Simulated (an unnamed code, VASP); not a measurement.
**MgF2: VASP beside the unnamed code**

```
Mg F
1.0
     4.82824   -0.00088    0.01747
    -0.00088    4.77958   -0.02343
     0.01140   -0.01529    3.17791
Mg F
2 4
Direct
  0.97524 0.00750 0.04333
  0.48073 0.48584 0.46580
  0.31811 0.35877 0.06405
  0.20112 0.78079 0.44432
  0.68028 0.73655 0.98956
  0.84453 0.13055 0.49294
```

Change from the starting cell: all atoms moved at random, cell strained at random.

Alike in both runs: task single point; functional PBE; k mesh 6 × 6 × 8; occupations gaussian, width 0.02 eV; no spin polarisation.

|  | VASP | unnamed code |
| --- | --- | --- |
| version | VASP 6.6.1 | unnamed code |
| potentials or method | VASP PAW PBE potentials, release 64 (Mg, F) | scalar-relativistic, plane waves, PAW |
| plane-wave cutoff (eV) | 520 | 420 |
| valence electrons in the cell | 32 | 48 |

The unnamed code gave:

```
gap on the k mesh at the Fermi level (eV)       : 5.55
least direct gap on the mesh (eV)               : 5.55
pressure (GPa)                                  : 11.1
largest component of the traceless stress (GPa) : 12.63
rms of the force components (eV/Å)              : 2.997
```

Problem. Estimate VASP's values.

Solution. gap on the k mesh at the Fermi level (eV): 5.50; least direct gap on the mesh (eV): 5.50; pressure (GPa): 11.0; largest component of the traceless stress (GPa): 13.03; rms of the force components (eV/Å): 3.092.

Atom by atom the forces differ by 0.097 eV/Å (rms over components). With one functional, cell and mesh, what is left measures potentials, basis and numerics. The two sets of potentials don't hold the same shells in valence.

Caveats: forces of over 1 eV/Å show positions far from the minimum, so gaps and moduli don't describe the material at rest. A k mesh can miss the band edges.
